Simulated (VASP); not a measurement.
TiSe2, 3 atoms in the cell. The structure is trigonal, space group P-3m1 (No. 164). The conventional cell has a = 3.536 Å, b = 3.536 Å, c = 6.004 Å, α = 90.00°, β = 90.00°, γ = 120.00°. Se (site symmetry 3m) has 3 Ti at 2.55 Å as nearest neighbours. Ti (site symmetry -3m) is surrounded by 6 Se at 2.55 Å. 

* Program: VASP 6.6.1
* Task: single point
* Functional: PBEsol
* Potentials or basis: VASP PAW PBE potentials, release 64 (Se_GW, Ti_sv_GW)
* Cutoff: 550 eV
* k mesh: 9 × 9 × 5
* Occupations: gaussian, width 0.02 eV
* Spin: no spin polarisation
* Further INCAR settings: ALGO = Fast; EDIFF = 1e-06; NBANDS = 19

Potentials or basis: VASP PAW PBE potentials, release 64 (Se_GW, Ti_sv_GW).

Command:

```console
$ cat potpaw_PBE.64/Se_GW/POTCAR potpaw_PBE.64/Ti_sv_GW/POTCAR > POTCAR
$ mpirun -np 1 vasp_std > vasp.out
```

Hardware: 1 thread of Intel(R) Xeon(R) Platinum 8488C (Sapphire Rapids) (shared host).

Q: Estimate the wall time of this run.

A: Wall time 96 s on 1 thread of Intel(R) Xeon(R) Platinum 8488C (Sapphire Rapids) (shared host), peak memory 0.25 GiB. Counts: scf iterations 26, k points 50.
